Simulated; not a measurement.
The elements of this relaxed crystal are hidden behind letters.

```
lattice vectors (Å)
   3.3384   -3.8049    0.0000
   3.3384    3.8049    0.0000
   0.0000    0.0000    5.6710
fractional positions
X 0.5000 0.5000 0.0000
X 0.5000 0.5000 0.5000
Z 0.0787 0.9213 0.2500
Z 0.9213 0.0787 0.7500
Q 0.3151 0.6849 0.2500
Q 0.6849 0.3151 0.7500
Q 0.1888 0.1888 0.0000
Q 0.8112 0.8112 0.5000
Q 0.8112 0.8112 0.0000
Q 0.1888 0.1888 0.5000
```

Method: DFT PBE, scalar-relativistic, plane waves, PAW. The final run on the 10-atom cell used 420 eV, a Γ-centred 6×6×4 mesh, 0.02 eV smearing and no spin polarisation.

| Property | Result |
| --- | --- |
| Space group | Cmcm (No. 63) |
| Conventional cell | a = 6.677 Å, b = 7.610 Å, c = 5.671 Å |
| Volume per atom | 14.41 Å³ |
| Density | 5.44 g/cm³ |
| Energy over the elements | −2.568 eV/atom |
| Gap on the 6×6×4 mesh of the 10-atom cell | 3.75 eV |

Energies are uncorrected and count from the elements' standard states at the same level.

Question: X is an s-block element of period 2, Z is a d-block element of period 6 and Q is a p-block element of period 2. Which elements are they?

Answer: X = Li, Z = Ta, Q = O, so the formula is LiTaO3. Density times volume gives a mean mass of 5.44 × 14.41/1.6605 = 47.2 u per atom, and this set has 47.2 u. Li is surrounded by 4 O at 2.00–2.08 Å; Ta has 1 O at 1.80 Å, 4 O at 1.99 Å and 2 Ta at 3.08 Å; O on a site of symmetry m2m is surrounded by 1 Ta at 1.80 Å and 2 Li at 2.00 Å; 1 more site not described. Other sets within the hints have nearly the same mass, so mass alone doesn't settle it; this one was computed.

Spin–orbit coupling, which can matter for Ta, is left out. Kohn–Sham gaps at this level usually fall short of measured ones. Symmetry constrained the relaxation, so the result can be a saddle point. Another cell of LiTaO3 relaxed alike, in R3c (a cell as deposited in COD), lies 141 meV/atom lower, so this cell isn't the stable form at this level.

Wall times with 10 atoms in the input, where recorded: PBE single point, 7.6 s; PBE cell relaxation (2 runs), 60 s to 2.8 min each. They ran on one thread of Intel Xeon Platinum 8259CL (Skylake/Cascade Lake). Launch command: `dft run input.yaml --threads 1 --pin off --max-ram 2560MiB --backend cpu --events-out ev --progress --plain --runs-dir out`. Each time covers all that its run computed. The hosts were shared with other jobs. The program was a development build.
